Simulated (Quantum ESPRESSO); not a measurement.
# Al3Cu2 (P-3m1) in Quantum ESPRESSO: equation of state

Aim: energy against volume of Al3Cu2 in PBE, for its equilibrium volume and stiffness.

Program: Quantum ESPRESSO 7.5. These are calculated values, not measurements. Logs are shortened: lines on timing, memory, paths and dates and some standing lists are left out, and cuts for length are marked.

## Step 1: Starting point

The structure is trigonal, space group P-3m1 (No. 164). The conventional cell has a = 4.092 Å, b = 4.092 Å, c = 4.993 Å, α = 90.00°, β = 90.00°, γ = 120.00°. Around Cu (site symmetry 3m) lie 8 Al at 2.44 to 2.55 Å. Al (site symmetry 3m) is surrounded by 5 Cu at 2.44 to 2.55 Å and 3 Al at 2.80 Å. Around Al (site symmetry -3m) lie 6 Cu at 2.49 Å.

The cell comes from a database or a generator and needn't be the stable form of this composition.

## Step 2: Single point, PBE, 13.61 Å³/atom

pw.in reads:

```
&CONTROL
  calculation = 'scf'
  prefix = 'pwscf'
  outdir = './tmp'
  pseudo_dir = './pseudo'
  tprnfor = .true.
  tstress = .true.
  disk_io = 'nowf'
/
&SYSTEM
  ibrav = 0
  nat = 5
  ntyp = 2
  ecutwfc = 55
  ecutrho = 440
  nbnd = 23
  occupations = 'smearing'
  smearing = 'fd'
  degauss = 0.00367493
/
&ELECTRONS
  conv_thr = 1d-09
  electron_maxstep = 120
  mixing_beta = 0.5
/
ATOMIC_SPECIES
Cu    63.5460 Cu.paw.z_11.ld1.psl.v1.0.0-low.upf
Al    26.9815 Al.pbe-n-kjpaw_psl.1.0.0.UPF
CELL_PARAMETERS angstrom
   4.0084189809    0.0000000000    0.0000000000
  -2.0042094905    3.4713926665    0.0000000000
   0.0000000000    0.0000000000    4.8908566584
ATOMIC_POSITIONS crystal
Cu     0.6666666667    0.3333333333    0.1604878700
Cu     0.3333333333    0.6666666667    0.8395121300
Al     0.6666666667    0.3333333333    0.6500746500
Al     0.3333333333    0.6666666667    0.3499253500
Al     0.0000000000    0.0000000000    0.0000000000
K_POINTS automatic
8 8 6 0 0 0
```

Potentials or basis: SSSP 1.3 efficiency PBE.

On the command line:

```
$ OMP_NUM_THREADS=1 pw.x -in pw.in > pw.out
```

pw.out:

```text
This program is part of the open-source Quantum ESPRESSO suite
     for quantum simulation of materials; please cite
         "P. Giannozzi et al., J. Phys.:Condens. Matter 21 395502 (2009);
         "P. Giannozzi et al., J. Phys.:Condens. Matter 29 465901 (2017);
         "P. Giannozzi et al., J. Chem. Phys. 152 154105 (2020);
     in publications or presentations arising from this work. More details at

     file Cu.paw.z_11.ld1.psl.v1.0.0-low.upf: wavefunction(s)  4S 3D renormalized
     file Al.pbe-n-kjpaw_psl.1.0.0.UPF: wavefunction(s)  3S 3P renormalized
     Message from routine setup:
     using ibrav=0 with symmetry is DISCOURAGED, use correct ibrav instead

     G-vector sticks info
     --------------------
     sticks:   dense  smooth     PW     G-vecs:    dense   smooth      PW
     Sum        1735     859    253                71551    25213    4055

     Using Slab Decomposition

     bravais-lattice index     =            0
     lattice parameter (alat)  =       7.5748  a.u.
     unit-cell volume          =     459.2598 (a.u.)^3
     number of atoms/cell      =            5
     number of atomic types    =            2
     number of electrons       =        31.00
     number of Kohn-Sham states=           23
     kinetic-energy cutoff     =      55.0000  Ry
     charge density cutoff     =     440.0000  Ry
     scf convergence threshold =      1.0E-09
     mixing beta               =       0.5000
     number of iterations used =            8  plain     mixing
     Exchange-correlation= SLA  PW   PBX  PBC
                           (   1   4   3   4   0   0   0)

     celldm(1)=   7.574814  celldm(2)=   0.000000  celldm(3)=   0.000000
     celldm(4)=   0.000000  celldm(5)=   0.000000  celldm(6)=   0.000000

     crystal axes: (cart. coord. in units of alat)
               a(1) = (   1.000000   0.000000   0.000000 )
               a(2) = (  -0.500000   0.866025   0.000000 )
               a(3) = (   0.000000   0.000000   1.220146 )

     reciprocal axes: (cart. coord. in units 2 pi/alat)
               b(1) = (  1.000000  0.577350 -0.000000 )
               b(2) = (  0.000000  1.154701  0.000000 )
               b(3) = (  0.000000 -0.000000  0.819574 )

     PseudoPot. # 1 for Cu read from file:
     Cu.paw.z_11.ld1.psl.v1.0.0-low.upf
     Pseudo is Projector augmented-wave + core cor, Zval = 11.0
     Generated using &quot;atomic&quot; code by A. Dal Corso  v.6.3MaX
     Shape of augmentation charge: PSQ
     Using radial grid of 1199 points,  6 beta functions with:
                l(1) =   0
                l(2) =   0
                l(3) =   1
                l(4) =   1
                l(5) =   2
                l(6) =   2
     Q(r) pseudized with 0 coefficients

     PseudoPot. # 2 for Al read from file:
     Al.pbe-n-kjpaw_psl.1.0.0.UPF
     Pseudo is Projector augmented-wave + core cor, Zval =  3.0
     Generated using "atomic" code by A. Dal Corso  v.5.1
     Shape of augmentation charge: PSQ
     Using radial grid of 1135 points,  6 beta functions with:
                l(1) =   0
                l(2) =   0
                l(3) =   1
                l(4) =   1
                l(5) =   2
                l(6) =   2
     Q(r) pseudized with 0 coefficients

     atomic species   valence    mass     pseudopotential
     Cu               11.00    63.54600     Cu( 1.00)
     Al                3.00    26.98150     Al( 1.00)

     12 Sym. Ops., with inversion, found

   Cartesian axes

     site n.     atom                  positions (alat units)
         1        Cu     tau(   1) = (   0.5000000   0.2886751   0.1958186  )
         2        Cu     tau(   2) = (  -0.0000000   0.5773503   1.0243274  )
         3        Al     tau(   3) = (   0.5000000   0.2886751   0.7931860  )
         4        Al     tau(   4) = (  -0.0000000   0.5773503   0.4269600  )
         5        Al     tau(   5) = (   0.0000000   0.0000000   0.0000000  )

     number of k points=    50  Fermi-Dirac smearing, width (Ry)=  0.0037
                       cart. coord. in units 2pi/alat
        k(    1) = (   0.0000000   0.0000000   0.0000000), wk =   0.0052083
        k(    2) = (   0.0000000   0.0000000   0.1365957), wk =   0.0104167
        k(    3) = (   0.0000000   0.0000000   0.2731913), wk =   0.0104167
        k(    4) = (   0.0000000   0.0000000  -0.4097870), wk =   0.0052083
        k(    5) = (   0.0000000   0.1443376   0.0000000), wk =   0.0312500
        k(    6) = (   0.0000000   0.1443376   0.1365957), wk =   0.0312500
[... 42 lines left out ...]
        k(   49) = (  -0.1250000   0.5051815  -0.1365957), wk =   0.0625000
        k(   50) = (  -0.1250000   0.5051815  -0.2731913), wk =   0.0625000

     Dense  grid:    71551 G-vectors     FFT dimensions: (  54,  54,  64)

     Smooth grid:    25213 G-vectors     FFT dimensions: (  36,  36,  45)

     Initial potential from superposition of free atoms

     starting charge      30.9927, renormalised to      31.0000
     Starting wfcs are   30 randomized atomic wfcs

     Self-consistent Calculation

     iteration #  1     ecut=    55.00 Ry     beta= 0.50
     Davidson diagonalization with overlap
     ethr =  1.00E-02,  avg # of iterations =  5.0

     total energy              =    -544.50444303 Ry
     estimated scf accuracy    <       0.47071158 Ry

     iteration #  2     ecut=    55.00 Ry     beta= 0.50
     Davidson diagonalization with overlap
     ethr =  1.52E-03,  avg # of iterations =  2.3
[... 18 lines left out ...]
     iteration #  5     ecut=    55.00 Ry     beta= 0.50
     Davidson diagonalization with overlap
     ethr =  3.44E-05,  avg # of iterations =  1.7

     total energy              =    -544.74365227 Ry
     estimated scf accuracy    <       0.00066304 Ry

     iteration #  6     ecut=    55.00 Ry     beta= 0.50
     Davidson diagonalization with overlap
     c_bands:  1 eigenvalues not converged
     ethr =  2.14E-06,  avg # of iterations =  6.1

     total energy              =    -544.74385358 Ry
     estimated scf accuracy    <       0.00041233 Ry

     iteration #  7     ecut=    55.00 Ry     beta= 0.50
     Davidson diagonalization with overlap
     ethr =  1.33E-06,  avg # of iterations =  1.3

     total energy              =    -544.74392190 Ry
     estimated scf accuracy    <       0.00000351 Ry
[... 26 lines left out ...]
     total energy              =    -544.74392549 Ry
     estimated scf accuracy    <       0.00000001 Ry

     iteration # 12     ecut=    55.00 Ry     beta= 0.50
     Davidson diagonalization with overlap
     ethr =  9.30E-12,  avg # of iterations =  2.0

     End of self-consistent calculation

          k = 0.0000 0.0000 0.0000 (  3111 PWs)   bands (ev):

    -0.9305   4.0449   4.6571   5.1672   5.1672   5.5371   5.5371   6.0876
     6.0876   6.5100   6.5100   6.9835   7.0530  10.6099  10.6099  12.2285
    12.2285  13.7262  14.0056  16.4281  16.4281  16.4791  16.8692

          k = 0.0000 0.0000 0.1366 (  3124 PWs)   bands (ev):

    -0.7671   3.1875   4.9144   5.1436   5.1436   5.5218   5.5218   6.1280
     6.1280   6.4011   6.5093   6.5093   8.5564  10.7947  10.7947  12.3151
    12.3151  13.7620  14.1000  15.1522  15.1522  15.9791  15.9791
[... 79 lines left out ...]
          k = 0.0000 0.4330-0.4098 (  3168 PWs)   bands (ev):

     1.8251   2.7275   4.1547   4.7696   5.3000   5.5033   5.6500   5.8433
     6.0685   6.0873   6.3015   6.4198   6.9410   7.5559   9.2296  10.7875
    11.7785  12.0503  15.2743  15.6001  17.6928  18.1268  18.5593

          k = 0.0000-0.5774 0.0000 (  3160 PWs)   bands (ev):

     1.7606   2.3452   4.4038   5.2836   5.5554   5.5775   5.9370   5.9890
     6.0661   6.3132   6.3543   6.5566   7.5978   7.6512   8.1418  10.0681
    10.9628  11.2253  13.8965  14.8073  15.8459  16.0082  19.5022

          k = 0.0000-0.5774 0.1366 (  3174 PWs)   bands (ev):

     1.9241   2.4719   4.3749   5.0547   5.5268   5.5821   5.9028   5.9599
     6.0246   6.2632   6.3138   6.5013   6.9401   7.8132   7.8789  10.8264
    11.4185  12.0626  12.6534  14.5561  16.2391  17.7109  19.6442

          k = 0.0000-0.5774 0.2732 (  3168 PWs)   bands (ev):

     2.3942   2.8066   4.0927   4.4900   5.2868   5.6014   5.7755   5.9391
     5.9598   6.0373   6.3182   6.4466   6.5707   7.3271   8.4994  11.2933
    11.3293  12.2786  13.9194  14.6610  18.0443  19.0816  19.4489

          k = 0.0000-0.5774-0.4098 (  3148 PWs)   bands (ev):

     2.9322   3.0375   3.5435   4.1544   5.1666   5.6336   5.6918   5.9244
     5.9539   5.9626   6.3190   6.4312   6.5204   7.1800   8.9525  10.6469
    11.6459  11.9561  16.1371  16.4131  16.5727  17.5515  19.0436

          k = 0.1250 0.2165 0.0000 (  3153 PWs)   bands (ev):

    -0.3516   4.2904   4.5409   5.2777   5.3026   5.4616   5.5997   6.0354
     6.0476   6.3075   6.4825   7.1624   7.2562   8.0889   8.5520  12.6675
    12.9613  13.6167  13.8934  14.1701  14.9625  16.9704  17.2246
[... 145 lines left out ...]
          k = 0.0000 0.4330-0.2732 (  3159 PWs)   bands (ev):

     1.3689   3.4218   4.0016   4.6066   5.5447   5.5587   5.6194   5.7902
     6.0249   6.1742   6.2978   6.4942   6.9427   7.8506   8.7996  11.4322
    11.4337  12.6193  12.8745  15.7141  17.2603  18.2819  19.2499

          k =-0.1250 0.3608-0.1366 (  3155 PWs)   bands (ev):

     0.5614   3.9933   4.4868   4.6261   5.4746   5.5801   5.7052   5.8756
     6.0419   6.2876   6.4871   6.6046   6.9432   7.8218   8.7776  11.3350
    11.5215  12.5451  13.9222  14.8173  15.7401  16.2890  18.6158

          k =-0.1250 0.3608-0.2732 (  3167 PWs)   bands (ev):

     1.0137   3.1103   4.5272   4.7318   5.4240   5.5513   5.6219   5.8083
     6.0728   6.2387   6.3097   6.4498   7.2423   8.2543   8.6159  10.3666
    12.4935  12.9597  14.2471  15.4281  16.6028  17.2423  17.8916

          k =-0.1250 0.5052-0.1366 (  3166 PWs)   bands (ev):

     1.6202   3.0678   4.3627   4.8417   5.4942   5.5707   5.8531   5.9341
     6.0120   6.2869   6.3383   6.4451   6.9739   7.4291   8.0226  10.9376
    11.5477  12.2503  12.7340  15.0737  15.8826  17.4398  19.3494

          k =-0.1250 0.5052-0.2732 (  3170 PWs)   bands (ev):

     2.0584   3.4302   4.0051   4.4246   5.3102   5.5716   5.6959   5.8395
     5.9842   6.1365   6.2741   6.4277   6.8096   7.4406   7.8357  10.0245
    12.6237  13.4594  13.7688  15.4814  16.8397  18.0987  18.9675

     the Fermi energy is    10.8186 ev

!    total energy              =    -544.74392549 Ry
     total all-electron energy =     -8076.931802 Ry
     estimated scf accuracy    <          7.3E-11 Ry
     smearing contrib. (-TS)   =      -0.00055364 Ry
     internal energy E=F+TS    =    -544.74337185 Ry

     The total energy is F=E-TS. E is the sum of the following terms:
     one-electron contribution =    -115.48095079 Ry
     hartree contribution      =      93.63905367 Ry
     xc contribution           =     -97.22920204 Ry
     ewald contribution        =    -141.84200571 Ry
     one-center paw contrib.   =    -283.83026698 Ry

     convergence has been achieved in  12 iterations

     Forces acting on atoms (cartesian axes, Ry/au):

     atom    1 type  1   force =     0.00000000   -0.00000000   -0.00140585
     atom    2 type  1   force =     0.00000000   -0.00000000    0.00140585
     atom    3 type  2   force =     0.00000000    0.00000000   -0.00585788
     atom    4 type  2   force =     0.00000000    0.00000000    0.00585788
     atom    5 type  2   force =     0.00000000   -0.00000000    0.00000000

     Total force =     0.008520     Total SCF correction =     0.000004

     Computing stress (Cartesian axis) and pressure

          total   stress  (Ry/bohr**3)                   (kbar)     P=      122.83
   0.00083106   0.00000000  -0.00000000          122.25        0.00       -0.00
   0.00000000   0.00083106  -0.00000000            0.00      122.25       -0.00
  -0.00000000  -0.00000000   0.00084278           -0.00       -0.00      123.98

=------------------------------------------------------------------------------=
   JOB DONE.
=------------------------------------------------------------------------------=
```

Run time: 91 s. Hardware: 1 thread of Arm Neoverse V2, shared host; peak memory 0.34 GiB.

Results:

- Free energy: -7411.6187 eV
- Pressure: 12.3 GPa
- Largest force: 0.151 eV/Å
- Band gap on the k mesh: none (metal or under the smearing width)

## Step 3: Single point, PBE, 13.90 Å³/atom

pw.in: that of step 2 with these lines changed.

```diff
@@ -29,5 +29,5 @@
 CELL_PARAMETERS angstrom
-   4.0084189809    0.0000000000    0.0000000000
-  -2.0042094905    3.4713926665    0.0000000000
-   0.0000000000    0.0000000000    4.8908566584
+   4.0366482137    0.0000000000    0.0000000000
+  -2.0183241069    3.4958398992    0.0000000000
+   0.0000000000    0.0000000000    4.9253004458
 ATOMIC_POSITIONS crystal
```

Potentials or basis: SSSP 1.3 efficiency PBE.

On the command line:

```
$ OMP_NUM_THREADS=1 pw.x -in pw.in > pw.out
```

Run time: 96 s. Hardware: 1 thread of Arm Neoverse V2, shared host; peak memory 0.35 GiB.

It converged, with:

```yaml
Free_energy: -7411.7166 eV
Pressure: 9.1 GPa
Largest_force: 0.132 eV/Å
Band_gap_on_the_k_mesh: none (metal or under the smearing width)
```

## Step 4: Single point, PBE, 14.19 Å³/atom

pw.in: that of step 3 with these lines changed.

```diff
@@ -29,5 +29,5 @@
 CELL_PARAMETERS angstrom
-   4.0366482137    0.0000000000    0.0000000000
-  -2.0183241069    3.4958398992    0.0000000000
-   0.0000000000    0.0000000000    4.9253004458
+   4.0644880466    0.0000000000    0.0000000000
+  -2.0322440233    3.5199499017    0.0000000000
+   0.0000000000    0.0000000000    4.9592691085
 ATOMIC_POSITIONS crystal
```

On the command line:

```
$ OMP_NUM_THREADS=1 pw.x -in pw.in > pw.out
```

Run time: 98 s. Hardware: 1 thread of Arm Neoverse V2, shared host; peak memory 0.35 GiB.

It converged, with:

| Item | Value |
| --- | --- |
| Free energy | -7411.7874 eV |
| Pressure | 6.3 GPa |
| Largest force | 0.114 eV/Å |
| Band gap on the k mesh | none (metal or under the smearing width) |

## Step 5: Single point, PBE, 14.48 Å³/atom

pw.in: that of step 4 with these lines changed.

```diff
@@ -29,5 +29,5 @@
 CELL_PARAMETERS angstrom
-   4.0644880466    0.0000000000    0.0000000000
-  -2.0322440233    3.5199499017    0.0000000000
-   0.0000000000    0.0000000000    4.9592691085
+   4.0919516368    0.0000000000    0.0000000000
+  -2.0459758184    3.5437340685    0.0000000000
+   0.0000000000    0.0000000000    4.9927787000
 ATOMIC_POSITIONS crystal
```

On the command line:

```
$ OMP_NUM_THREADS=1 pw.x -in pw.in > pw.out
```

It took 98 s on 1 thread of Arm Neoverse V2, shared host; peak memory 0.37 GiB.

The run converged. Its results:

* Free energy: -7411.8338 eV
* Pressure: 3.7 GPa
* Largest force: 0.098 eV/Å
* Band gap on the k mesh: none (metal or under the smearing width)

## Step 6: Single point, PBE, 14.77 Å³/atom

pw.in: that of step 5 with these lines changed.

```diff
@@ -29,5 +29,5 @@
 CELL_PARAMETERS angstrom
-   4.0919516368    0.0000000000    0.0000000000
-  -2.0459758184    3.5437340685    0.0000000000
-   0.0000000000    0.0000000000    4.9927787000
+   4.1190514440    0.0000000000    0.0000000000
+  -2.0595257220    3.5672031900    0.0000000000
+   0.0000000000    0.0000000000    5.0258444232
 ATOMIC_POSITIONS crystal
```

Potentials or basis: SSSP 1.3 efficiency PBE.

On the command line:

```
$ OMP_NUM_THREADS=1 pw.x -in pw.in > pw.out
```

Run time: 1.7 min. Hardware: 1 thread of Arm Neoverse V2, shared host; peak memory 0.37 GiB.

It converged, with:

```yaml
Free_energy: -7411.8584 eV
Pressure: 1.4 GPa
Largest_force: 0.084 eV/Å
Band_gap_on_the_k_mesh: none (metal or under the smearing width)
```

(Part 1 of 2 ends here.)
